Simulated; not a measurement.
# Relaxing MgAl₁₄N₁₆

Method: DFT PBE, scalar-relativistic, plane waves, PAW. Run with 420 eV cutoff, 2×2×2 k-mesh, Gaussian smearing of 0.02 eV, no spin polarisation.

What was changed: Mg on a Al site beside a Al vacancy, charge +0, atoms relaxed.

In a supercell of 31 atoms the defect feels its periodic images.

Spin polarisation was left out.

Command:

```bash
dft run input.yaml --threads 4 --pin off --max-ram 10240MiB --backend cpu --events-out ev --progress --plain --runs-dir out
```

Input:

```yaml
crystal:
  lattice:
    - [6.2604168406, 0.0, 0.0]
    - [-3.1302084203, -5.4216800222, 0.0]
    - [0.0, 0.0, -10.0360866433]
  atoms:
    - { symbol: Mg, position: [0.1666666667, 0.3333333333, 0.2503828871] }
    - { symbol: Al, position: [0.1666666667, 0.3333333333, 0.7503828871] }
    - { symbol: Al, position: [0.6666666667, 0.3333333333, 0.2503828871] }
    - { symbol: Al, position: [0.6666666667, 0.3333333333, 0.7503828871] }
    - { symbol: Al, position: [0.1666666667, 0.8333333333, 0.2503828871] }
    - { symbol: Al, position: [0.1666666667, 0.8333333333, 0.7503828871] }
    - { symbol: Al, position: [0.6666666667, 0.8333333333, 0.2503828871] }
    - { symbol: Al, position: [0.6666666667, 0.8333333333, 0.7503828871] }
    - { symbol: Al, position: [0.8333333333, 0.1666666667, 0.0003828871] }
    - { symbol: Al, position: [0.8333333333, 0.1666666667, 0.5003828871] }
    - { symbol: Al, position: [0.3333333333, 0.1666666667, 0.0003828871] }
    - { symbol: Al, position: [0.8333333333, 0.6666666667, 0.0003828871] }
    - { symbol: Al, position: [0.8333333333, 0.6666666667, 0.5003828871] }
    - { symbol: Al, position: [0.3333333333, 0.6666666667, 0.0003828871] }
    - { symbol: Al, position: [0.3333333333, 0.6666666667, 0.5003828871] }
    - { symbol: "N", position: [0.1666666667, 0.3333333333, 0.0596171129] }
    - { symbol: "N", position: [0.1666666667, 0.3333333333, 0.5596171129] }
    - { symbol: "N", position: [0.6666666667, 0.3333333333, 0.0596171129] }
    - { symbol: "N", position: [0.6666666667, 0.3333333333, 0.5596171129] }
    - { symbol: "N", position: [0.1666666667, 0.8333333333, 0.0596171129] }
    - { symbol: "N", position: [0.1666666667, 0.8333333333, 0.5596171129] }
    - { symbol: "N", position: [0.6666666667, 0.8333333333, 0.0596171129] }
    - { symbol: "N", position: [0.6666666667, 0.8333333333, 0.5596171129] }
    - { symbol: "N", position: [0.8333333333, 0.1666666667, 0.3096171129] }
    - { symbol: "N", position: [0.8333333333, 0.1666666667, 0.8096171129] }
    - { symbol: "N", position: [0.3333333333, 0.1666666667, 0.3096171129] }
    - { symbol: "N", position: [0.3333333333, 0.1666666667, 0.8096171129] }
    - { symbol: "N", position: [0.8333333333, 0.6666666667, 0.3096171129] }
    - { symbol: "N", position: [0.8333333333, 0.6666666667, 0.8096171129] }
    - { symbol: "N", position: [0.3333333333, 0.6666666667, 0.3096171129] }
    - { symbol: "N", position: [0.3333333333, 0.6666666667, 0.8096171129] }
basis:
  ecutwfc: 420
  xc_grid: 2
kpoints:
  mp_grid: { grid: [2, 2, 2], shift: [0.0, 0.0, 0.0] }
hamiltonian:
  xc: pbe
scf:
  occupations: { method: gaussian, width: 0.02 }
output:
  forces: true
  stress: false
  eigenvalues: true
relax:
  adjacent_minimum: "off"
  f_tol: 0.02
  max_steps: 60
```

F is the free energy.

Steps:

```csv
step,F − F(1) (eV),largest force component (eV/Å)
1,0.0000,2.532
2,-0.9806,1.367
3,-1.4133,0.335
4,-1.4425,0.164
5,-1.4460,0.207
6,-1.4556,0.033
7,-1.4560,0.011
```

Relaxed structure:

```xyz
31
Lattice="6.2604 0.0000 0.0000 -3.1302 -5.4217 0.0000 0.0000 0.0000 -10.0361" Properties=species:S:1:pos:R:3 pbc="T T T"
Mg   -0.0491   -1.8356   -2.5455
Al   -0.0098   -1.8129   -7.6029
Al    3.1677   -1.8127   -2.4988
Al    3.1437   -1.8146   -7.5847
Al   -1.5511   -4.4828   -2.4988
Al   -1.5647   -4.5027   -7.5847
Al    1.5401   -4.5325   -2.5057
Al    1.5716   -4.5143   -7.5583
Al    4.7093   -0.8827   -0.0110
Al    4.6719   -0.8523   -4.9718
Al    1.5859   -0.8916   -0.0259
Al    3.1237   -3.6182   -0.0233
Al    3.0861   -3.6399   -4.9567
Al    0.0251   -3.6128   -0.0110
Al    0.0327   -3.6604   -4.9718
N     0.0190   -1.7963   -0.4589
N    -0.2422   -1.9471   -5.7099
N     3.1564   -1.8095   -0.5722
N     3.3373   -1.9417   -5.7063
N    -1.5540   -4.4942   -0.5722
N    -1.5780   -4.2715   -5.7063
N     1.5711   -4.5146   -0.6108
N     1.5726   -4.5137   -5.6466
N     4.6023   -0.8518   -3.1412
N     4.6908   -0.8832   -8.1537
N     1.6277   -0.8675   -2.7622
N     1.5767   -0.8969   -8.1072
N     3.1201   -3.6203   -3.0815
N     3.1214   -3.6195   -8.1708
N    -0.0017   -3.7209   -3.1412
N     0.0154   -3.6286   -8.1537
```

The run converged. It took 47 s on 4 threads of Oxide Virtual Turin-like Processor (Zen 5), on a shared host, peak memory 1.1 GiB.